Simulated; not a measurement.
# KCl (Sylvite) under changes of volume

One of the cells (31.151 Å³/atom); the others are scaled copies at fixed shape and fractional positions:

```xyz
2
Lattice="0.0000 3.1465 3.1465 3.1465 0.0000 3.1465 3.1465 3.1465 0.0000" Properties=species:S:1:pos:R:3 pbc="T T T"
K     0.0000    0.0000    0.0000
Cl    3.1465    3.1465    3.1465
```

```yaml
Program: an electronic-structure code
Functional: r2SCAN
Potentials_or_basis: all-electron LAPW, scalar-relativistic
Cutoff: 139 eV (chosen from the basis error)
Basis_error_allowed: 0.001 eV/atom
k_mesh: 7 × 7 × 7
Occupations: fermi-dirac, width 0.05 eV
Spin: no spin polarisation
```

```csv
volume (Å³/atom),energy over the lowest point (meV/atom),pressure (GPa),gap on the mesh (eV)
29.282,7.41,1.4,6.06
29.905,3.13,0.9,5.98
30.528,?,?,?
31.151,0.00,0.0,5.83
31.774,0.75,-0.4,5.76
32.397,2.83,-0.7,5.69
33.020,6.08,-1.0,5.63
```

Question: What does the run at 30.528 Å³/atom give?

Answer: Energy over the lowest point 0.73 meV/atom; pressure 0.4 GPa; gap on the mesh 5.90 eV.

Worked out: A Birch-Murnaghan fit of order 3 (a polynomial in V^(-2/3)) to the other rows has its minimum at 31.13 Å³/atom with B0 = V·E''(V) = 19.1 GPa and B' = 4.8. It gives 0.73 meV/atom at 30.528 Å³/atom, against the run's 0.73, and -dE/dV = 0.4 GPa, against 0.4. A straight line through the other rows of the gap, of slope -3.6 eV per unit of ln V (its deformation potential), gives 5.91 eV, against the run's 5.90.

Energies are extrapolated to zero smearing.

Caveats: an odd mesh through Γ misses points on the zone boundary, where band edges often lie (some runs).

The runs don't all hold the same shells in valence.

Run times: 7 timed runs behind this (r2SCAN single point; inputs of 2 atoms) took 4.4 to 4.9 s of wall time each (median 4.8 s), on one thread of Intel Xeon Platinum 8259CL (Skylake/Cascade Lake). Launch command: `dft run input.yaml --threads 1 --pin off --max-ram 3072MiB --backend cpu --events-out ev --progress --plain --runs-dir out`. The hosts were shared, so the times are rough. The program was a development build.
